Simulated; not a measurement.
Tetragonal deformation path in CsHgBr3

Computed with DFT PBEsol, scalar-relativistic, plane waves, PAW. Settings: plane waves to 420 eV, k-mesh 10×10×10 (Γ-centred), Gaussian smearing 0.15 eV. Spin–orbit coupling is left out, which can shift energies with elements as heavy as these. No spin polarisation. Energies are free energies at this smearing, counted from the undisturbed cell; pressure is positive in compression.

Reference structure (as given, not relaxed at this level; it stands at -2.6 GPa, and it needn't be the usual structure):

```yaml
crystal:
  lattice:
    - [5.77000, 0.00000, 0.00000]
    - [0.00000, 5.77000, 0.00000]
    - [0.00000, 0.00000, 5.77000]
  atoms:
    - { symbol: Cs, position: [0.00000, 0.00000, 0.00000] }
    - { symbol: Hg, position: [0.50000, 0.50000, 0.50000] }
    - { symbol: Br, position: [0.00000, 0.50000, 0.50000] }
    - { symbol: Br, position: [0.50000, 0.00000, 0.50000] }
    - { symbol: Br, position: [0.50000, 0.50000, 0.00000] }
```

At fixed volume and fractional coordinates, lengths along (0.000, 0.000, 1.000) are scaled against those across it; ρ is that ratio over its starting value. The cell is metallic on the mesh throughout.

| ρ | ΔE (meV/atom) |
| --- | --- |
| 0.650 | 579.6 |
| 0.707 | 298.5 |
| 0.780 | 116.3 |
| 0.850 | 39.0 |
| 0.920 | 8.3 |
| 0.960 | 1.8 |
| 1.000 | 0.0 |
| 1.050 | 2.1 |
| 1.100 | 7.7 |
| 1.200 | 28.1 |
| 1.300 | 60.9 |
| 1.414 | 114.6 |
| 1.500 | 168.9 |

Predict the pressure (GPa) at each point.

| ρ | pressure (GPa) |
| --- | --- |
| 0.650 | 5.8 |
| 0.707 | 2.3 |
| 0.780 | -0.3 |
| 0.850 | -1.7 |
| 0.920 | -2.4 |
| 0.960 | -2.5 |
| 1.000 | -2.6 |
| 1.050 | -2.5 |
| 1.100 | -2.3 |
| 1.200 | -1.6 |
| 1.300 | -0.5 |
| 1.414 | 1.2 |
| 1.500 | 2.7 |

Symmetry holds off the tilts and polar distortions that many cubic perovskites undergo.

Run times: 12 of the runs behind this (PBEsol single point; inputs of 5 atoms) took 40 to 67 s of wall time each (median 50 s), on one thread of Arm Neoverse V1. Launch command: `dft run input.yaml --threads 1 --pin off --max-ram 2560MiB --backend cpu --events-out ev --progress --plain --runs-dir out`. The hosts were shared, so the times are rough. The program was a development build.
